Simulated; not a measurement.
A run of the program:

Contents of input:

```
crystal:
  lattice:
    - [1.3834012978, 0.7987071117, 4.5603668681]
    - [-1.3834012978, 0.7987071117, 4.5603668681]
    - [0.0, -1.5974142234, 4.5603668681]
  atoms:
    - { symbol: Pt, position: [0.5, 0.5, 0.5] }
    - { symbol: Pd, position: [0.0, 0.0, 0.0] }
hamiltonian:
  xc: { exchange: pbesol, correlation: pbesol, exx: { coeff: 0.25 } }
  pseudopotentials: { kind: paw }
kpoints:
  mp_grid: { grid: [6, 6, 6] }
scf:
  occupations: { method: fermi_dirac, width: 0.05 }
output:
  forces: true
  stress: true
  eigenvalues: true
```

Hardware: 1 × NVIDIA H100 80GB HBM3 with 2 threads of AMD EPYC 7R13 Processor (Zen 3), on a shared host.

Estimate the wall time of this run.

Run time: 16 s on 1 × NVIDIA H100 80GB HBM3 with 2 threads of AMD EPYC 7R13 Processor (Zen 3) (shared host), peak memory 2.4 GiB. Counts: scf iterations 43, plane waves 591, k points 32, bands 22.
